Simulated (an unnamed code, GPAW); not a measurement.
# Al$_{2}$Se$_{3}$ with GLLB-SC from a Python script

These are simulated results from GPAW 26.7.0, not measurements. The cell began as a measured structure and was relaxed with r2SCAN in plane waves (unnamed code). All runs are without spin polarisation.

Space group Cc (No. 9), monoclinic; conventional cell a = 11.816 Å, b = 6.776 Å, c = 7.392 Å, β = 121.1°, 25.35 Å³ an atom. Around Al lie 4 Se at 2.31–2.44 Å; around Al lie 4 Se at 2.32–2.45 Å; around Se lie 3 Al at 2.43–2.45 Å; around Se lie 2 Al at 2.31–2.32 Å.

GLLB-SC is a model potential. Its fundamental gap is the Kohn-Sham gap plus a derivative discontinuity, which the script evaluates at the band edges among the listed k points. Its total energy isn't variational and serves nothing here.

run.py reads:

```python
import json
from ase import Atoms
from gpaw import GPAW, PW, FermiDirac

atoms = Atoms(['Al', 'Al', 'Al', 'Al', 'Se', 'Se', 'Se', 'Se', 'Se', 'Se'],
              cell=[[5.90792038, -3.38796205, 0.00528229], [5.90792038, 3.38796205, 0.00528229], [-3.81935269, 0.0, 6.3284053]],
              scaled_positions=[[0.638066826, 0.445285316, 0.129038034], [0.445285316, 0.638066826, 0.629038034], [0.266486645, 0.134643764, 0.1170239], [0.134643764, 0.266486645, 0.6170239], [0.585852069, 0.757378683, 0.013268386], [0.757378683, 0.585852069, 0.513268386], [0.90988368, 0.086712533, -0.011086036], [0.086712533, 0.90988368, 0.488913964], [0.248525731, 0.426964754, 0.001755715], [0.426964754, 0.248525731, 0.501755715]],
              pbc=True)
calc = GPAW(mode=PW(400), xc='GLLBSC', kpts={'size': (4, 4, 4), 'gamma': True},
            occupations=FermiDirac(0.02), maxiter=100, legacy_gpaw=True, txt='gpaw.txt')
atoms.calc = calc
res = {'energy': atoms.get_potential_energy(force_consistent=True)}
res['electrons'] = calc.get_number_of_electrons()
res['k'] = calc.get_ibz_k_points().tolist()
res['levels'] = [calc.get_eigenvalues(kpt=i).tolist() for i in range(len(res['k']))]
points = [[0.0, 0.0, 0.0], [-0.362039, 0.362039, 0.0], [-0.637961, -0.362039, 0.0], [-0.5, -0.5, 0.0], [-0.5, -0.5, 0.5], [-0.730367, -0.269633, 0.5], [-0.269633, 0.269633, 0.5], [0.0, 0.0, 0.5], [-0.5, 0.0, 0.5], [-0.144816, 0.144816, 0.0]]
bands = calc.fixed_density(kpts=points, symmetry='off', nbands=round(res['electrons']) // 2 + 6, convergence={'bands': -2}, txt='bands.txt')
res['points'] = [bands.get_eigenvalues(kpt=i).tolist() for i in range(len(points))]
homo, lumo = bands.get_homo_lumo()
potential = calc.hamiltonian.xc.response.calculate_discontinuity_potential(homo, lumo)
res['discontinuity'] = bands.hamiltonian.xc.response.calculate_discontinuity(potential)
json.dump(res, open('results.json', 'w'))
print('free energy (eV):', round(res['energy'], 5))
```

Command: `python run.py`.

The log gpaw.txt, trimmed of paths, versions and times, then the last line on the terminal. An iter line gives the energy in eV and the logarithms of the changes of orbitals (plane waves alone) and density (c: converged):

```
___ ___ ___ _ _ _
 |   |   |_  | | | |

 | | | | | . | | | |

 |__ |  _|___|_____|  26.7.0
 |___|_|

Input parameters:
  kpts: {gamma: True,
         size: (4, 4, 4)}
  maxiter: 100
  mode: {ecut: 400.0,
         name: pw}
  occupations: {fixmagmom: False,
                name: fermi-dirac,
                width: 0.02}
  xc: GLLBSC

System changes: positions, numbers, cell, pbc, initial_charges, initial_magmoms

Initialize ...

species:
  Al:
    name:    Aluminium
    Z:       13.0
    valence: 3
    core:    10
    charge:  0.0  # [|e|]
    compensation charges:
      type: gauss
      rc: 0.34  # [Å]
      lmax: 2
    cutoffs:
      filter: 1.91  # [Å]
      core: 2.36  # [Å]
    projectors
    | kind |    occ | energy [eV] | rcut [Å] |

    |------|--------|-------------|----------|

    |   3s |  2.000 |      -7.950 |    1.085 |

    |   3p |  1.000 |      -3.225 |    1.085 |

    |    s |        |      19.261 |    1.085 |

    |    p |        |      23.986 |    1.085 |

    |    d |        |       0.000 |    1.085 |

    Using partial waves for Al as LCAO basis

  Se:
    name:    Selenium
    Z:       34.0
    valence: 6
    core:    28
    charge:  0.0  # [|e|]
    compensation charges:
      type: gauss
      rc: 0.27  # [Å]
      lmax: 2
    cutoffs:
      filter: 1.77  # [Å]
      core: 2.61  # [Å]
    projectors
    | kind |    occ | energy [eV] | rcut [Å] |

    |------|--------|-------------|----------|

    |   4s |  2.000 |     -19.929 |    0.847 |

    |   4p |  4.000 |      -9.440 |    1.005 |

    |    s |        |       7.282 |    0.847 |

    |    p |        |      17.771 |    1.005 |

    |    d |        |       0.000 |    0.847 |

    Using partial waves for Se as LCAO basis

Reference energy: -422704.873011  # eV

Spin-paired calculation

Convergence criteria:
 Maximum [total energy] change in last 3 cyles: 0.0005 eV / valence electron
 Maximum integral of absolute [dens]ity change: 0.0001 electrons / valence electron
 Maximum integral of absolute [eigenst]ate change: 4e-08 eV^2 / valence electron
 Maximum number of scf [iter]ations: 100
 (Square brackets indicate name in SCF output, whereas a 'c' in
 the SCF output indicates the quantity has converged.)

Symmetries present (total): 1

  ( 1  0  0)
  ( 0  1  0)
  ( 0  0  1)

64 k-points: 4 x 4 x 4 Monkhorst-Pack grid + [1/8,1/8,1/8]
36 k-points in the irreducible part of the Brillouin zone
       k-points in crystal coordinates                weights
   0:     0.00000000    0.00000000    0.00000000          1/64
   1:     0.00000000    0.00000000    0.25000000          2/64
   2:     0.00000000    0.00000000    0.50000000          1/64
   3:     0.00000000    0.25000000   -0.25000000          2/64
   4:     0.00000000    0.25000000    0.00000000          2/64
   5:     0.00000000    0.25000000    0.25000000          2/64
   6:     0.00000000    0.25000000    0.50000000          2/64
   7:     0.00000000    0.50000000    0.00000000          1/64
   8:     0.00000000    0.50000000    0.25000000          2/64
   9:     0.00000000    0.50000000    0.50000000          1/64
          ...
  35:     0.50000000    0.50000000    0.50000000          1/64

Wave functions: Plane wave expansion
  Cutoff energy: 400.000 eV
  Number of coefficients (min, max): 4573, 4632
  Pulay-stress correction: 0.000000 eV/Ang^3 (de/decut=0.000000)
  Using FFTW library
  ScaLapack parameters: grid=1x1, blocksize=None
  Wavefunction extrapolation:
    Improved wavefunction reuse through dual PAW basis

Occupation numbers: Fermi-Dirac:
  width: 0.0200  # eV

Eigensolver
   Davidson(niter=2)

Densities:
  Coarse grid: 32*32*35 grid
  Fine grid: 64*64*70 grid
  Total Charge: 0.000000

Density mixing:
  Method: separate
  Backend: msr1
  Linear mixing parameter: 0.05
  old densities: 10
  Width of damping distribution: 1.1
  Damping of long wavelength oscillations: 20

Hamiltonian:
  XC and Coulomb potentials evaluated on a 64*64*70 grid
  Using the GLLBSC Exchange-Correlation functional
  External potential:
    NoExternalPotential

XC parameters: GLLBSC functional being used consists of
  -----------------------------------------------------------------------
  | Weight | Module     | Description                                   |

  -----------------------------------------------------------------------
  |  1.000 | SCREENING  | GGA_X_PBE_SOL with 2 nearest neighbor stencil |

  |  1.000 | RESPONSE   | eps=0.0500 eV                                 |

  |  1.000 | XC         | GGA_C_PBE_SOL with 2 nearest neighbor stencil |

  -----------------------------------------------------------------------

Total number of cores used: 1

Number of atoms: 10
Number of atomic orbitals: 40
Number of bands in calculation: 33
Number of valence electrons: 48
Bands to converge: occupied

... initialized

Initializing position-dependent things.

Density initialized from atomic densities
Creating initial wave functions:
  33 bands from LCAO basis set
Positions:
   0 Al     5.907516   -0.653136    0.822328    ( 0.0000,  0.0000,  0.0000)
   1 Al     3.997840    0.653136    3.986530    ( 0.0000,  0.0000,  0.0000)
   2 Al     1.922891   -0.446679    0.742694    ( 0.0000,  0.0000,  0.0000)
   3 Al     0.013215    0.446679    3.906896    ( 0.0000,  0.0000,  0.0000)
   4 Se     7.885024    0.581126    0.091063    ( 0.0000,  0.0000,  0.0000)
   5 Se     5.975347   -0.581126    3.255266    ( 0.0000,  0.0000,  0.0000)
   6 Se     5.930153   -2.788873   -0.064893    ( 0.0000,  0.0000,  0.0000)
   7 Se     4.020476    2.788873    3.099310    ( 0.0000,  0.0000,  0.0000)
   8 Se     3.984038    0.604545    0.014679    ( 0.0000,  0.0000,  0.0000)
   9 Se     2.074362   -0.604545    3.178882    ( 0.0000,  0.0000,  0.0000)

Unit cell:
           periodic     x           y           z      points  spacing
  1. axis:    yes    5.907920   -3.387962    0.005282    32     0.1760
  2. axis:    yes    5.907920    3.387962    0.005282    32     0.1760
  3. axis:    yes   -3.819353    0.000000    6.328405    35     0.1809

  Lengths:   6.810421   6.810421   7.391628
  Angles:  116.588245 116.588245  59.665161

Effective grid spacing dv^(1/3) = 0.1919

iter:   1   -50.269147
iter:   2   -51.223963   -1.39  -0.83
iter:   3   -47.055219   -0.97  -0.80
iter:   4   -46.857936   -2.45  -1.06
iter:   5   -46.903186   -2.14  -1.15
iter:   6   -46.818293   -3.30  -1.59
iter:   7   -46.693704   -3.68  -1.72
iter:   8   -46.805581   -2.78  -1.71
iter:   9   -46.790906   -4.27  -2.60
iter:  10   -46.773288   -5.03  -2.99
iter:  11   -46.767187c  -5.62  -3.42
iter:  12   -46.772002c  -5.80  -3.40
iter:  13   -46.770273c  -6.77  -3.87
iter:  14   -46.768728c  -7.49c -4.37c

Converged after 14 iterations.

Energy contributions relative to reference atoms: (reference = -422704.873011)

Kinetic:       +214.270713
Potential:     -197.644436
External:        +0.000000
XC:             -64.411963
Entropy (-ST):   -0.000000
Local:           +1.016958
SIC:             +0.000000
--------------------------
Free energy:    -46.768728
Extrapolated:   -46.768728

GLLBSC response reference energy: 2.66334 eV (from HOMO)

Showing only first 2 kpts
 Kpt  Band  Eigenvalues  Occupancy
  0    22      2.14767    2.00000
  0    23      2.66388    2.00000
  0    24      5.34857    0.00000
  0    25      5.89090    0.00000

  1    22      2.07236    2.00000
  1    23      2.34541    2.00000
  1    24      6.02506    0.00000
  1    25      6.03455    0.00000

Fermi level: 3.78724

Gap: 2.685 eV
Transition (v -> c):
  (s=0, k=0, n=23, [0.00, 0.00, 0.00]) -> (s=0, k=0, n=24, [0.00, 0.00, 0.00])
No difference between direct/indirect transitions

free energy (eV): -46.76873
```

The gap in the log is over the mesh alone; results.json adds the listed points. GLLB-SC gives a gap of 3.71 eV (2.676 eV Kohn-Sham over the listed points plus 1.036 eV discontinuity). On the same cell, plane-wave PBE (unnamed code, 4×4×4 k points and the special points) gives a gap of 1.93 eV and r2SCAN a gap of 2.51 eV; on shared hosts these took about 39 and 87 core-seconds on the 10-atom cell. Semilocal gaps usually lie below measured ones.

The runs are scalar-relativistic, without spin-orbit coupling.
